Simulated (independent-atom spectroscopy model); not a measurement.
Simulated microprobe data: single-scattering Monte Carlo (8000 tracks, Dirac elastic cross sections, Joy-Luo stopping), k-ratios against notional pure-element standards, absorption on the way out, no fluorescence or Coster-Kronig feeding. H to Be give no line.

Problem. At 20 keV and take-off angle 52.5° a compound of density 6.01 g/cm³ gives the k-ratios Zr Lα 0.781, Si Kα 0.126. It holds only these elements. What is its simplest formula?

Solution. The composition follows by iterating the matrix correction: Zr₂Si, with mass fractions Zr 86.7 %, Si 13.3 %. The matrix corrections, mass fraction over k-ratio, are Zr 1.11, Si 1.06; the escaping fractions of the generated X-rays are Zr 0.72, Si 0.71.

Run: 1.1 s of CPU time on 1 thread of Intel(R) Xeon(R) Processor @ 2.60GHz (shared host), peak memory 0.87 GiB. The time includes the standards where they had not yet been cached.
